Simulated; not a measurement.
# TiPd: how the settings move a single-point run

Aim: see which settings change the result for TiPd, by how much, and at what cost.

Method: reference: DFT, r2SCAN, all-electron LAPW, scalar-relativistic; levels and slopes on a fine mesh, independent-particle optical spectra.

## Step 1: The system as given

It takes space group Pm-3m (No. 221, cubic). The conventional cell has a = 3.156 Å, b = 3.156 Å, c = 3.156 Å, α = 90.00°, β = 90.00°, γ = 90.00°. Ti (site symmetry m-3m) is surrounded by 8 Pd at 2.73 Å. Pd (site symmetry m-3m) has 8 Ti at 2.73 Å as nearest neighbours.

As a file:

```cif
data_structure
_symmetry_space_group_name_H-M 'P 1'
_symmetry_Int_Tables_number 1
_cell_length_a 3.1562
_cell_length_b 3.1562
_cell_length_c 3.1562
_cell_angle_alpha 90.000
_cell_angle_beta 90.000
_cell_angle_gamma 90.000
_cell_volume 31.44
loop_
_atom_site_label
_atom_site_type_symbol
_atom_site_fract_x
_atom_site_fract_y
_atom_site_fract_z
_atom_site_occupancy
Ti1 Ti 0.50000 0.50000 0.50000 1
Pd1 Pd 0.00000 0.00000 0.00000 1
```

## Step 2: Reference

File input.yaml:

```yaml
crystal:
  lattice:
    - [3.15619935087, 0.0, 0.0]
    - [0.0, 3.15619935087, 0.0]
    - [0.0, 0.0, 3.15619935087]
  atoms:
    - { symbol: Ti, position: [0.5, 0.5, 0.5] }
    - { symbol: Pd, position: [0.0, 0.0, 0.0] }
kpoints:
  mp_grid: { grid: [12, 12, 12] }
scf:
  occupations: { method: fermi_dirac, width: 0.1 }
hamiltonian:
  xc: r2scan
  pseudopotentials: { kind: all_electron, lapw: { basis_error: 0.001 } }
output:
  forces: true
  stress: true
  eigenvalues: true
  eigenstates:
    nscf_kmesh: { grid: [16, 16, 16] }
    de_dk: true
    e_range: [-14, 14]
  optics:
    e_range: [0, 20]
    de: 0.2
    sigma: 0.15
    bands: { spectra_wanted_up_to: 20 }
    nscf_kmesh: { grid: [16, 16, 16] }
    drude_damping: 0.03
checkpoint:
  write: ck
  write_wavefunctions: false
```

Started as:

```sh
$ dft run input.yaml --threads 1 --pin off --max-ram 3072MiB --backend cpu --events-out ev --progress --plain --runs-dir out
```

The main lines of its log:

```text
[...]
Basis set: ecut = 257.50506024251587 eV, 305 PW (Γ), exchange–correlation at level 3
[...]
k-points: 84 of 1728
[...]
SCF iter   1: F=—  HF=-160568.986795 eV  |F-HF|=—  |Δ(HF+E_count)|=         —  Δρ=1.27e-1  dr2=8.74e0  dr2_τ=1.70e1  ethr=2.18e-2  ⟨swp⟩=2.0  Hψ=13183  notcnv=0
preconditioner: auto → Kerker (q_TF=auto, 2.840 Å⁻¹)  [metal: Δε(μ)=0.006 eV  Ē_g=4.136 eV  σ=0.100 eV  W_gap=0.02  n_scr=18 (ndim 8)  ℏωp=24.8 eV  f_vac=0.000  D(μ)=5.39/eV (n_scr^D=80)]
SCF iter   2: F=—  HF=-160576.095829 eV  |F-HF|=—  |Δ(HF+E_count)|=    7.11e0  Δρ=1.19e-1  dr2=8.05e0  dr2_τ=6.42e1  ethr=2.18e-2  ⟨swp⟩=2.9  Hψ=6074  notcnv=0
[...]
SCF iter  15: F=—  HF=-160565.866524 eV  |F-HF|=—  |Δ(HF+E_count)|=  2.91e-10  Δρ=3.80e-7  dr2=4.89e-11  dr2_τ=5.31e-11  ethr=5.17e-12 (applied; sched 1.00e-12)  ⟨swp⟩=2.0  Hψ=6196  notcnv=0
SCF iter  16: F=-160565.866524 eV  HF=-160565.866524 eV  |F-HF|=1.46e-10  |Δ(HF+E_count)|=  4.66e-10  Δρ=8.14e-8  dr2=1.80e-12  dr2_τ=8.88e-12  ethr=5.17e-12 (applied; sched 1.00e-12)  ⟨swp⟩=2.0  Hψ=6196  notcnv=0
[...]
SCF converged after 16 iterations
Free energy (F): -160565.866524 eV
[...]
E sigma→0 (E₀):  -160565.820552 eV
[...]
Fermi energy:    18.434166 eV
[...]
  P = ⅓ Tr σ = -0.0273 GPa (-0.273 kbar)
[...]
```

Run time: 2.1 min. Hardware: 1 thread of Arm Neoverse V1, shared host; peak memory 0.51 GiB.

## Step 3: Changing settings: dispersion d4, accuracy low

input.yaml: that of step 2 with these lines changed.

```diff
@@ -15,2 +15,3 @@
   pseudopotentials: { kind: all_electron, lapw: { basis_error: 0.001 } }
+  dispersion: d4
 output:
@@ -33 +34,2 @@
   write_wavefunctions: false
+accuracy: low
```

Started as:

```sh
$ dft run input.yaml --threads 1 --pin off --max-ram 3072MiB --backend cpu --events-out ev --progress --plain --runs-dir out
```

Output (excerpt; [...] marks lines left out):

```text
LAPW: plane waves up to 8.221 Å⁻¹, error target 1.0e-3 eV per atom; small_component_spin mean_spin; Ti in spheres of 1.336 Å, 12 of its electrons in bands, Dirac shells []; Pd in spheres of 1.397 Å, 28 of its electrons in bands, Dirac shells [] (how accurate: [...]
Pseudopotentials: kind: all_electron
Pseudopotential: Ti, LAPW, valence charge 12, lapw/all_electron/scalar/gaussian/Ti, Koelling and Harmon's equation, gaussian nucleus
Pseudopotential: Pd, LAPW, valence charge 28, lapw/all_electron/scalar/gaussian/Pd, Koelling and Harmon's equation, gaussian nucleus
Functional definition: r2SCAN
[...]
Crystal: 2 atoms, lattice volume = 31.441 Å³
Basis set: ecut = 257.50506024251587 eV, 305 PW (Γ), exchange–correlation at level 3
Bands: 24, of which v1, the nominal top of the filled ones, is band 20 counted from 1 (19 counted from 0)
Symmetry: 48 space group operations
Space group: Pm-3m (ITA 221), of the structure as read, at distance tolerance 3.2e-5 Å
k-points: 84 of 1728
[...]
SCF iter   1: F=—  HF=-160569.210009 eV  |F-HF|=—  |Δ(HF+E_count)|=         —  Δρ=1.27e-1  dr2=8.74e0  dr2_τ=1.70e1  ethr=2.18e-2  ⟨swp⟩=2.0  Hψ=13183  notcnv=0
[...]
the basis was enlarged: its passes take 1.3 MiB over the memory plan, 1 of 1 planned eigensolver slots
[...]
SCF iter  16: F=-160566.089739 eV  HF=-160566.089739 eV  |F-HF|=1.46e-10  |Δ(HF+E_count)|=  4.66e-10  Δρ=8.14e-8  dr2=1.80e-12  dr2_τ=8.88e-12  ethr=5.17e-12 (applied; sched 1.00e-12)  ⟨swp⟩=2.0  Hψ=6196  notcnv=0
[...]
NSCF: frozen V_eff on 165 k-points
NSCF: frozen V_eff on 165 k-points
SCF converged after 16 iterations
Free energy (F): -160566.089739 eV
[...]
E sigma→0 (E₀):  -160566.043766 eV
Entropy (-TS):   -0.091945 eV (-45.973 meV/atom)
Fermi energy:    18.434166 eV
[...]
--- Forces (eV/Å), atoms counted from 1 ---
  atom   1  Ti    -0.00000000    -0.00000000     0.00000000
  atom   2  Pd    -0.00000000     0.00000000     0.00000000
[...]
--- Stress (GPa, compression-positive) ---
       -1.034025      -0.000000       0.000000
       -0.000000      -1.034025       0.000000
        0.000000       0.000000      -1.034025
  P = ⅓ Tr σ = -1.0340 GPa (-10.340 kbar)
--- Band table (eV; the first three rows and the last of 84) ---
  k-point 0: bands = ["-310.1792", "-310.1792", "-310.1792", "-310.1775", "-310.1775", "-69.2203", "-41.5798", "-34.0793", "-34.0793", "-34.0793", "-16.6628", "-16.6628", "-16.6628", "10.5905", "12.8837", "12.8837", "15.1620", "15.1620", "15.1620", "18.9480", "18.9480", "20.6792", [...]
--- Fermi surface from the table of eigenstates, both spin states counted (twice the sheets' area in a run without spin) ---
  How far the three rows differ hints at the mesh's error and does not bound it.
  reading                E - E_F (eV)   area (Å⁻²)  resistivity times mean free path along x, y, z (Ω·m²), under one mean free path over the surface
  by tetrahedra                0.0031       55.533  5.5051e-16  5.5051e-16  5.5051e-16
  by the states' slopes        0.0147       57.365  5.3293e-16  5.3293e-16  5.3293e-16
  on every second point       -0.0073       51.672  5.9165e-16  5.9165e-16  5.9165e-16
```

It took 2 min on 1 thread of Arm Neoverse V1, shared host; peak memory 0.51 GiB.

Changing the dispersion term moves the energy by -111.6 meV/atom, and the pressure goes from 0.0 to -1.0 GPa. The dispersion term adds attraction between atoms and pulls the pressure down.

## Step 4: All runs together

```csv
run,ending,energy change,pressure (GPa),gap (eV),force (eV/Å),cycles,time
reference,converged,0,0.0,0.00,0.00,-,2.1 min
"1: dispersion d4, accuracy low",converged,-111.6 meV/atom (offset of the dispersion model),-1.0,0.00,0.00,16,2 min
```

Residual by cycle in the longest SCF loop of each run; runs are numbered as in the table. The quantity is the density residual dr2, in eV.

```csv
cycle,reference,run 1
1,8.74,8.74
2,8.05,8.05
4,2.71,2.71
5,0.49,0.49
6,0.154,0.154
8,0.0038,0.0038
9,8.3e-4,8.3e-4
11,6.9e-7,6.9e-7
12,1.5e-8,1.5e-8
13,6.4e-9,6.4e-9
15,4.9e-11,4.9e-11
16,1.8e-12,1.8e-12
```

Changing the dispersion term moves the energy by -111.6 meV/atom, and the pressure goes from 0.0 to -1.0 GPa. The dispersion term adds attraction between atoms and pulls the pressure down.
